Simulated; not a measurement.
# NaH: a single-point run

The task is a single-point run on NaH. The structure is shown as the input types it.

Method: DFT, PBE, all-electron PAW with datasets made for the crystal, scalar-relativistic.

### Step 1. The structure to begin with

The structure is tetragonal, space group I4/mmm (No. 139). The conventional cell has a = 3.502 Å, b = 3.502 Å, c = 4.880 Å, α = 90.00°, β = 90.00°, γ = 90.00°. Around Na (site symmetry 4/mmm) lie 6 H at 2.44 to 2.48 Å. H (site symmetry 4/mmm) has 6 Na at 2.44 to 2.48 Å as nearest neighbours.

Structure file:

```cif
data_structure
_symmetry_space_group_name_H-M 'I4/mmm'
_symmetry_Int_Tables_number 139
_cell_length_a 3.5024
_cell_length_b 3.5024
_cell_length_c 4.8800
_cell_angle_alpha 90.000
_cell_angle_beta 90.000
_cell_angle_gamma 90.000
_cell_volume 59.86
loop_
_atom_site_label
_atom_site_type_symbol
_atom_site_symmetry_multiplicity
_atom_site_Wyckoff_symbol
_atom_site_fract_x
_atom_site_fract_y
_atom_site_fract_z
_atom_site_occupancy
Na1 Na 2 a 0.00000 0.00000 0.00000 1
H1 H 2 b 0.00000 0.00000 0.50000 1
```

### Step 2. The calculation

The input, input.yaml:

```yaml
crystal:
  lattice:
    - [0.0, 2.4766, 2.44]
    - [2.4766, 0.0, 2.44]
    - [2.4766, 2.4766, 0.0]
  atoms:
    - { symbol: Na, position: [0.0, 0.0, 0.0] }
    - { symbol: H, position: [0.5, 0.5, 0.5] }
kpoints:
  mp_grid: { grid: [1, 1, 1] }
scf:
  occupations: { method: fermi_dirac, width: 0.03 }
  max_iter: 60
hamiltonian:
  xc: pbe
  pseudopotentials: { kind: all_electron, datasets: crystal }
output:
  forces: true
  stress: true
  eigenvalues: true
  efg: { contact_densities: true }
```

Run with:

```bash
dft run input.yaml --threads 1 --pin off --max-ram 2048MiB --backend cpu --events-out ev --progress --plain --runs-dir out
```

What happens when this is run?

The run converged and reported no error, with warnings (crystal datasets made). It gives a pressure of -18 GPa, which is large.

In the input, kpoints.mp_grid.grid is [1, 1, 1]. Band dispersion is ignored when only one k-point is used.

The test: set kpoints.mp_grid.grid to [9, 9, 9].

Time and hardware: of two timed runs behind this (inputs of 2 atoms), the shorter needed 0.92 s of wall time and the longer 3.8 s, on one thread (processor not recorded). The program was a development build.
